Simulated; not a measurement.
**Epitaxial strain in AlIr: moduli and critical thickness**

All numbers below come from DFT PBE, scalar-relativistic, plane waves, PAW. (420 eV cutoff, 14×14×14 k-mesh, Gaussian smearing of 0.10 eV, no spin polarisation)

Reference structure (relaxed):

```
CELL_PARAMETERS angstrom
3.01566 0.00000 0.00000
0.00000 3.01566 0.00000
0.00000 0.00000 3.01566
ATOMIC_POSITIONS crystal
Al 0.00000 0.00000 0.00000
Ir 0.50000 0.50000 0.50000
```

The a-b plane is strained alike in both directions, as on a substrate, while c and the atoms relax within the symmetry that the strain leaves. Stress is positive in compression; energies are free energies at the smearing used, per atom. In a metal the modulus and the response of c depend on the k mesh and the smearing, and in simple metals such as Al they can be off by tens of per cent.

Spin–orbit coupling is left out, which can shift energies with elements as heavy as these.

```tsv
strain (%)	c (Å)	σ in plane (GPa)	ΔE (meV/atom)
-6.0	3.3316	13.77	71.55
-4.0	3.2097	9.44	31.75
-2.0	3.1088	4.26	7.04
+0.0	3.0157	0.00	0.00
+2.0	2.9668	-7.16	12.43
+4.0	2.9277	-13.62	48.63
+6.0	2.8942	-19.16	105.94
```

Task: Get the biaxial modulus twice, from the stresses and from the energies of the innermost pair.

Result: From stress: M = −Δσ/Δε = (4.26 − (-7.16)) / 0.040 = 286 GPa. Two in-plane directions each store σε/2, so the energy density is Mε²: M = (mean ΔE)/(V ε²) = 9.74 meV / (13.712 Å³ × 0.020²) × 0.16022 GPa Å³/meV = 284 GPa. The two agree.

Task: How well does Mε², with M from the stresses, predict the outermost points?

Result: 88.0 meV predicted against 71.5 computed at -6.0 %; 88.0 meV predicted against 105.9 computed at +6.0 %. Stretching costs more than compression here, the less common case.

Task: How does c respond, and up to what thickness can a film with 1 % or 2 % misfit stay coherent on a thick substrate?

Result: c answers with ε_c = −1.17 ε. In an isotropic solid that ratio is 2ν/(1 − ν), so ν = r/(2 + r) = 0.37. A film of thickness h stores Mε²h per area, 28.6 mJ/m² per nm at 1 %. The Matthews–Blakeslee balance for pure edge misfit dislocations, h = b/(8πf(1 + ν)) × (ln(h/b) + 1), with b taken as the in-plane vector a = 3.02 Å, solved by iteration, gives 2.8 nm at f = 1 % and 0.9 nm at 2 %. This is an isotropic estimate in which the moduli cancel; the real Burgers vector, glide system, anisotropy and slow kinetics can shift it by a factor of a few, mostly upward.

Wall-clock times with 2 atoms in the input, where recorded: PBE single point, 2.6 s; PBE cell relaxation (6 runs), 38 to 74 s each. They ran on one thread (processor not recorded). The times give a sense of scale, and aren't a controlled comparison. The program was a development build.
